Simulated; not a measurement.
Method: DFT PBE, scalar-relativistic, plane waves, PAW. All cells share a 420 eV cutoff and Γ-centred k meshes spaced at most about 0.3 Å⁻¹ (about 0.25 or finer for metals, 2π included). No spin polarisation.

All energies are static (0 K, no zero-point motion).

Question: Which of these relaxed structures of CdSe2 is the lowest in energy?
A.

```
CELL_PARAMETERS angstrom
-1.92629 1.92629 4.94695
1.92629 -1.92629 4.94695
1.92629 1.92629 -4.94695
ATOMIC_POSITIONS crystal
Cd 0.00000 0.00000 0.00000
Se 0.62692 0.62692 0.00000
Se 0.37308 0.37308 0.00000
```

B.

```
CELL_PARAMETERS angstrom
3.72118 0.00000 0.00000
0.00000 3.72118 0.00000
0.00000 0.00000 5.45019
ATOMIC_POSITIONS crystal
Cd 0.00000 0.00000 0.00000
Se 0.50000 0.50000 0.26899
Se 0.50000 0.50000 0.73101
```

Answer: B. The other, A, lies 91 meV/atom higher. Forms: B P4/mmm; A I4/mmm. Counting Se atoms around Cd (those within 1.25 times the shortest such distance or 1.15 times the sum of covalent radii, 1.27 where that leaves under three; a plus sign parts nearer from farther groups): B has Cd 8; A has Cd 8+2. B and A both hold Se–Se pairs. Both come from invented guesses. The lowest form computed isn't among them: it has the pyrite type, space group Pa-3 (No. 205), 25.5 Å³/atom, is reached from a Materials Project cell and lies 295 meV/atom below the best shown.

Weakly bound directions are ill-defined at this level, which has no dispersion term (I4/mmm), and this can change margins and order among such cells. Cells relaxed within their symmetry can be saddle points. Some candidate types were left out of the draw beforehand, so a known form may be missing.
